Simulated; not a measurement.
## InGaAs$_{2}$: the gap under strain

InGaAs$_{2}$, P-4m2, a = 4.153 Å, c = 5.922 Å. The structure is a Materials Project entry; whether it is the stable form wasn't checked. The program: r2SCAN, PAW, 500 eV, Γ-centred 8×8×6 mesh on 4 atoms, Gaussian smearing 0.01 eV; no spin polarisation. Series: biaxial strain in the a-b plane, c and atoms relaxed; x is the strain in per cent. The gap is sought over the whole zone.

```tsv
x (%)	gap y (eV)
-3.0	0.379
-2.0	0.356
-1.0	0.329
0.0	0.295
1.0	?
2.0	0.205
3.0	0.081
```

Q: Fit y = E0 + c1 x + c2 x² to the other rows, give the deformation potential for this strain, and predict the missing gap.

A: Least squares on the rows shown. y = 0.2990 − 0.04568 x − 0.007206 x². The deformation potential is 100 c1 = -4.57 eV per unit strain. With a term in x³ added, the coefficient of x becomes -0.02872, 37 % less, which shows how far this figure hangs on the form. At x = 1.0 the fit asked for gives 0.246 eV. The run gave 0.261 eV, so the fit is 0.015 eV too low, within twice the rms miss on the fitted rows (0.014 eV): the form describes this series only roughly. Note that the valence top alone changes its slope among the fitted rows, as when another band takes over that edge.

Spin-orbit coupling is left out; it would lift a valence top of As p states by 0.1 to 0.15 eV. Semilocal functionals give gaps under the measured ones; changes of the gap mostly carry over better.

Cost: 14 of the runs behind this (inputs of 4 atoms) needed 36 s to 2.2 min of wall time each (median 49 s), on one thread of Intel Xeon Platinum 8375C (Ice Lake) or Intel Xeon Platinum 8488C (Sapphire Rapids). Of these: r2SCAN single point, 36 s; r2SCAN cell relaxation (6 runs), 99 s to 2.2 min each. This isn't a like-for-like benchmark. The hosts were shared, and the program was a development build.
